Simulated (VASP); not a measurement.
# CdO2 (Cm) in VASP: reference runs

Reference runs on CdO2: the cell as given and a disturbed copy.

Everything below comes from runs of VASP 6.6.1. Logs are shortened: lines on timing, memory, paths and dates and some standing lists are left out, and cuts for length are marked.

### Step 1. The crystal as given

The structure is monoclinic, space group Cm (No. 8). Conventional cell: a = 5.429 Å, b = 11.905 Å, c = 3.652 Å, α = 90.00°, β = 131.98°, γ = 90.00°. Cd (site symmetry 1) is surrounded by 6 O at 2.23 to 2.33 Å. Around O (site symmetry 1) lie 4 Cd at 2.26 to 2.33 Å. O (site symmetry m) is surrounded by 1 O at 2.19 Å and 2 Cd at 2.23 Å. O (site symmetry m) is surrounded by 1 O at 2.19 Å and 2 Cd at 2.26 Å.

The cell comes from a database or a generator and needn't be the stable form of this composition.

### Step 2. Single point, PBE (atoms moved at random, drawn with an rms of 0.05 Å)

The input, INCAR:

```
PREC     = Accurate       # precision mode
ENCUT    = 520            # plane-wave cutoff, eV
EDIFF    = 1E-7           # SCF threshold, eV
ISMEAR   = -1             # smearing method
SIGMA    = 0.05           # smearing width, eV
LREAL    = F              # projectors in reciprocal space
LASPH    = T              # aspherical terms in the spheres
NELM     = 60             # most SCF steps
ALGO     = Normal         # electronic algorithm
ISIF     = 2              # what is computed and relaxed
LWAVE    = F              # write WAVECAR
LCHARG   = F              # write CHGCAR
GGA      = PE             # functional
NBANDS   = 33             # bands
```

The input, KPOINTS:

```
Automatic mesh
0
Gamma
  7 7 10
```

The input, POSCAR:

```
CdO2
1.0
    2.7146700000     -5.9523170000      0.0000000000
    2.7146700000      5.9523170000      0.0000000000
   -2.4431500000      0.0000000000      2.7149080000
Cd O
2 4
Direct
    0.1150620000      0.8234620000      0.9451220000
    0.8175580000      0.1123900000      0.9447370000
    0.2266500000      0.6989700000      0.4233330000
    0.6858910000      0.2077890000      0.4035310000
    0.6557140000      0.6602270000      0.8107240000
    0.0326560000      0.0307350000      0.6302130000
```

Potentials or basis: VASP PAW PBE potentials, release 64 (Cd, O).

Command:

```sh
cat potpaw_PBE.64/Cd/POTCAR potpaw_PBE.64/O/POTCAR > POTCAR
mpirun -np 1 vasp_std > vasp.out
```

OUTCAR:

```text
PREC = Accurate
   ENCUT = 520
   EDIFF = 1E-7
   ISMEAR = -1
   LREAL = F
   LASPH = T
   NELM = 60
   ISIF = 2
   GGA = PE

 ion  position               nearest neighbor table
   1  0.115  0.823  0.945-   6 2.22   4 2.23   5 2.26   3 2.26   3 2.35   4 2.38   6 2.87   2 3.49
                             2 3.65   2 3.67   2 3.68   2 3.68
   2  0.818  0.112  0.945-   4 2.21   5 2.22   6 2.26   3 2.27   3 2.29   4 2.34   1 3.49   1 3.65
                             1 3.67   1 3.68   1 3.68
   3  0.227  0.699  0.423-   1 2.26   2 2.27   2 2.29   1 2.35
   4  0.686  0.208  0.404-   2 2.21   1 2.23   2 2.34   1 2.38
   5  0.656  0.660  0.811-   2 2.22   1 2.26
   6  0.033  0.031  0.630-   1 2.22   2 2.26   1 2.87

  LATTYP: Found a base centered monoclinic cell.
 ALAT       =     5.4293400000
 B/A-ratio  =     2.1926484619
 C/A-ratio  =     0.6727072560
 COS(beta)  =    -0.6689243117

  Lattice vectors:

 A1 = (   2.7146700000,  -5.9523170000,   0.0000000000)
 A2 = (   2.7146700000,   5.9523170000,   0.0000000000)
 A3 = (  -2.4431500000,   0.0000000000,   2.7149080000)

Analysis of symmetry for initial positions (statically):
=====================================================================
 Subroutine PRICEL returns:
 Original cell was already a primitive cell.

 Routine SETGRP: Setting up the symmetry group for a
 base centered monoclinic supercell.

 Subroutine GETGRP returns: Found  1 space group operations
 (whereof  1 operations were pure point group operations)
 out of a pool of  4 trial point group operations.

The static configuration has the point symmetry C_1 .

Analysis of symmetry for dynamics (positions and initial velocities):
=====================================================================
 Subroutine PRICEL returns:
 Original cell was already a primitive cell.

 Routine SETGRP: Setting up the symmetry group for a
 base centered monoclinic supercell.

 Subroutine GETGRP returns: Found  1 space group operations
 (whereof  1 operations were pure point group operations)
 out of a pool of  4 trial point group operations.

The dynamic configuration has the point symmetry C_1 .

 Subroutine INISYM returns: Found  1 space group operations
 (whereof  1 operations are pure point group operations),
 and found     1 'primitive' translations

----------------------------------------------------------------------------------------

                                     Primitive cell

  volume of cell :      87.7381

  direct lattice vectors                    reciprocal lattice vectors
     2.714670000 -5.952317000  0.000000000     0.184184450 -0.084000903  0.165747877
     2.714670000  5.952317000  0.000000000     0.184184450  0.084000903  0.165747877
    -2.443150000  0.000000000  2.714908000     0.000000000  0.000000000  0.368336607

  length of vectors
     6.542133511  6.542133511  3.652356413     0.261634138  0.261634138  0.368336607

  position of ions in fractional coordinates (direct lattice)
     0.115062000  0.823462000  0.945122000
     0.817558000  0.112390000  0.944737000
     0.226650000  0.698970000  0.423333000
     0.685891000  0.207789000  0.403531000
     0.655714000  0.660227000  0.810724000
     0.032656000  0.030735000  0.630213000

  ion indices of the primitive-cell ions
   primitive index   ion index
                 1           1
                 2           2
                 3           3
                 4           4
                 5           5
                 6           6

----------------------------------------------------------------------------------------

 KPOINTS: Automatic mesh

Automatic generation of k-mesh.
 Grid dimensions read from file:
 generate k-points for:    7    7   10

 Generating k-lattice:

  Cartesian coordinates                     Fractional coordinates (reciprocal lattice)
     0.026312064 -0.012000129  0.023678268     0.142857143  0.000000000  0.000000000
     0.026312064  0.012000129  0.023678268     0.000000000  0.142857143  0.000000000
     0.000000000  0.000000000  0.036833661     0.000000000  0.000000000  0.100000000

  Length of vectors
     0.037376305  0.037376305  0.036833661

  Shift w.r.t. Gamma in fractional coordinates (k-lattice)
     0.000000000  0.000000000  0.000000000

 Subroutine IBZKPT returns following result:
 ===========================================

 Found    246 irreducible k-points:

 Following reciprocal coordinates:
            Coordinates               Weight
  0.000000  0.000000  0.000000      1.000000
  0.142857  0.000000  0.000000      2.000000
  0.000000 -0.142857  0.000000      2.000000
  0.285714  0.000000  0.000000      2.000000
  0.000000 -0.285714  0.000000      2.000000
  0.428571  0.000000  0.000000      2.000000
[... 16 lines left out ...]
 -0.285714  0.285714  0.000000      2.000000
  0.428571  0.428571  0.000000      2.000000
 [... further k-points ...]
   k-points           NKPTS =    246   k-points in BZ     NKDIM =    246   number of bands    NBANDS=     33
   number of dos      NEDOS =    301   number of ions     NIONS =      6
   total plane-waves  NPLWV =  70000
   dimension x,y,z NGX =    50 NGY =   50 NGZ =   28
   dimension x,y,z NGXF=   100 NGYF=  100 NGZF=   56
   ions per type =               2   4
   NGX,Y,Z   is equivalent  to a cutoff of  12.71, 12.71, 12.74 a.u.
   NGXF,Y,Z  is equivalent  to a cutoff of  25.41, 25.41, 25.49 a.u.
 SYSTEM =  unknown system
   PREC   = accura    normal or accurate (medium, high low for compatibility)
   ISTART =      0    job   : 0-new  1-cont  2-samecut
   ICHARG =      2    charge: 1-file 2-atom 10-const
   ISPIN  =      1    spin polarized calculation?
   LNONCOLLINEAR =      F non collinear calculations
   LSORBIT =      F    spin-orbit coupling
   LASPH  =      T    aspherical Exc in radial PAW
   ENCUT  =  520.0 eV  38.22 Ry    6.18 a.u.  12.16 12.16  6.79*2*pi/ulx,y,z
   NELM   =     60;   NELMIN=  2; NELMDL= -5     # of ELM steps
   EDIFF  = 0.1E-06   stopping-criterion for ELM
   LREAL  =      F    real-space projection
   EDIFFG = 0.1E-05   stopping-criterion for IOM
   NSW    =      0    number of steps for IOM
   IBRION =     -1    ionic relax: 0-MD 1-quasi-New 2-CG
   NFREE  =      0    steps in history (QN), initial steepest desc. (CG)
   ISIF   =      2    stress and relaxation
   ISYM   =      2    0-nonsym 1-usesym 2-fastsym
   POTIM  = 0.5000    time-step for ionic-motion
   TEBEG  =    0.0;   TEEND  =   0.0 temperature during run
   PSTRESS=    0.0 pullay stress
   NELECT =      48.0000    total number of electrons
   NUPDOWN=      -1.0000    fix difference up-down
   EMIN   =  10.00;   EMAX   =-10.00  energy-range for DOS
   EFERMI =   0.00;   METHOD = LEGACY
   ISMEAR =    -1;   SIGMA  =   0.05  broadening in eV -4-tet -1-fermi 0-gaus
   EFERMI_NEDOS =   21; number of points for ismear=-14 and -15
   IALGO  =     38    algorithm
   IMIX   =      4    mixing-type and parameters
     AMIX     =   0.40;   BMIX     =  1.00
     AMIX_MAG =   1.60;   BMIX_MAG =  1.00
  volume/ion in A,a.u.               =      14.62        98.68
  Fermi-wavevector in a.u.,A,eV,Ry     =   1.338934  2.530218 24.391767  1.792744
  Thomas-Fermi vector in A             =   2.467365
   LORBIT       =      0    0 simple, 1 ext, 2 COOP (PROOUT), +10 PAW based schemes
   GGA     = PE    functional components
   LHFCALC =     F    Hartree Fock is set to
   AEXX    =    0.0000 exact exchange contribution
   IVDW    =     0    specifies the selected vdW correction
   LEPSILON=     F    determine dielectric tensor
   LRPA    =     F    only Hartree local field effects (RPA)
 non-spin polarized calculation
  energy-cutoff  :      520.00
  volume of cell :       87.74
 maximum number of plane-waves:      2381
 NGX is ok and might be reduce to    50
   NGX = 25   NGY = 25   NGZ = 13

 number of electron      48.0000000 magnetization

 Free energy of the ion-electron system (eV)
  ---------------------------------------------------
  ext. energy  EPLUGINS =         0.00000000
  ---------------------------------------------------
  free energy    TOTEN  =       -20.83740079 eV

  energy without entropy =      -20.74391882  energy(sigma->0) =      -20.79065981

 E-fermi :  -0.4454     XC(G=0): -10.0289

 val. band max:       -0.4458562161   @ k =  -0.2857   0.2857  -0.3000
 cond. band min:      -0.4445820796   @ k =  -0.1429  -0.1429   0.4000
 fundamental gap:      0.0012741365
 Fermi energy:        -0.4454148543

 k-point     1 :       0.0000    0.0000    0.0000
  band No.  band energies     occupation
      1     -17.8877      2.00000
      2     -17.3568      2.00000
      3     -16.3492      2.00000
      4     -16.1093      2.00000
      5      -7.4169      2.00000
      6      -7.2482      2.00000
[... 25 lines left out ...]
     32      11.3056      0.00000
     33      11.8705      0.00000

 k-point     2 :       0.1429    0.0000    0.0000
  band No.  band energies     occupation
      1     -17.8375      2.00000
      2     -17.3236      2.00000
      3     -16.4075      2.00000
      4     -16.1377      2.00000
      5      -7.3980      2.00000
      6      -7.2254      2.00000
[... 25 lines left out ...]
     32      11.3218      0.00000
     33      11.5427      0.00000

 k-point     3 :       0.0000   -0.1429    0.0000
  band No.  band energies     occupation
      1     -17.8388      2.00000
      2     -17.3220      2.00000
      3     -16.4064      2.00000
      4     -16.1391      2.00000
      5      -7.3848      2.00000
      6      -7.2378      2.00000
[... 25 lines left out ...]
     32      11.3344      0.00000
     33      11.5260      0.00000

 k-point     4 :       0.2857    0.0000    0.0000
  band No.  band energies     occupation
      1     -17.7168      2.00000
      2     -17.2225      2.00000
      3     -16.5659      2.00000
      4     -16.2097      2.00000
      5      -7.3474      2.00000
      6      -7.1706      2.00000
[... 25 lines left out ...]
     32      11.3588      0.00000
     33      11.9449      0.00000

 k-point     5 :       0.0000   -0.2857    0.0000
  band No.  band energies     occupation
      1     -17.7217      2.00000
      2     -17.2160      2.00000
      3     -16.5634      2.00000
      4     -16.2135      2.00000
      5      -7.3132      2.00000
      6      -7.1875      2.00000
[... 604 lines left out ...]
 k-point    22 :      -0.2857    0.4286    0.0000
  band No.  band energies     occupation
      1     -17.7503      2.00000
      2     -17.4228      2.00000
      3     -16.4458      2.00000
      4     -16.0945      2.00000
      5      -7.3667      2.00000
      6      -7.2923      2.00000
[... 25 lines left out ...]
     32      11.3762      0.00000
     33      11.8146      0.00000

 k-point    23 :      -0.2857    0.2857    0.0000
  band No.  band energies     occupation
      1     -17.8150      2.00000
      2     -17.4405      2.00000
      3     -16.3887      2.00000
      4     -16.0651      2.00000
      5      -7.4191      2.00000
      6      -7.3155      2.00000
[... 25 lines left out ...]
     32      11.0730      0.00000
     33      11.7733      0.00000

 k-point    24 :       0.4286    0.4286    0.0000
  band No.  band energies     occupation
      1     -17.7157      2.00000
      2     -17.4607      2.00000
      3     -16.4548      2.00000
      4     -16.0839      2.00000
      5      -7.3607      2.00000
      6      -7.3019      2.00000
[... 25 lines left out ...]
     32      11.6727      0.00000
     33      12.0075      0.00000

 [... further k-points ...]

------------------------ aborting loop because EDIFF is reached ----------------------------------------

  FORCE on cell =-STRESS in cart. coord.  units (eV):
  Direction    XX          YY          ZZ          XY          YZ          ZX
  --------------------------------------------------------------------------------------
  -------------------------------------------------------------------------------------
  Total       -0.1870612     -0.2456347     -3.4441843     -0.0830870     -0.0456103     -0.9819471
  in kB       -3.4159074     -4.4855120    -62.8939338     -1.5172438     -0.8328854    -17.9312459
  external PRESSURE =     -23.5984511 kB  Pullay stress =       0.0000000 kB

 VOLUME and BASIS-vectors are now :
 -----------------------------------------------------------------------------
  energy-cutoff  :      520.00
  volume of cell :       87.74
      direct lattice vectors                 reciprocal lattice vectors
     2.714670000 -5.952317000  0.000000000     0.184184450 -0.084000903  0.165747877
     2.714670000  5.952317000  0.000000000     0.184184450  0.084000903  0.165747877
    -2.443150000  0.000000000  2.714908000     0.000000000  0.000000000  0.368336607

 POSITION                                       TOTAL-FORCE (eV/Angst)
 -----------------------------------------------------------------------------------
      0.23871      4.21662      2.56592        -0.258767     -0.283646      0.015364
      0.21637     -4.19738      2.56487         0.392995      0.164428      0.049211
      1.47849      2.81140      1.14931        -0.214618      0.193037     -0.490926
      1.44016     -2.84581      1.09555         0.097409      0.059374      0.149880
      1.59163      0.02686      2.20104        -0.152898     -0.273849      1.477119
     -1.36762     -0.01143      1.71097         0.135878      0.140657     -1.200649
 -----------------------------------------------------------------------------------
    total drift:                                0.000072     -0.000269      0.000086

  FREE ENERGIE OF THE ION-ELECTRON SYSTEM (eV)
  ---------------------------------------------------
  free  energy   TOTEN  =       -20.8374007901 eV

  energy  without entropy=      -20.7439188218  energy(sigma->0) =      -20.79065981
```

Run time: 9.4 min. Hardware: 1 thread of Intel Xeon 6975P-C (Granite Rapids), shared host; peak memory 0.66 GiB.

Results:

| Quantity | Value |
| --- | --- |
| Free energy | -20.8374 eV |
| Pressure | -2.4 GPa |
| Largest force | 1.510 eV/Å |
| Band gap on the k mesh | none (metal or under the smearing width) |

Forces on the atoms (eV/Å):
```
Cd  -0.259 -0.284  0.015
Cd   0.393  0.164  0.049
O   -0.215  0.193 -0.491
O    0.097  0.059  0.150
O   -0.153 -0.274  1.477
O    0.136  0.141 -1.201
```

[end of part 1 of 2]
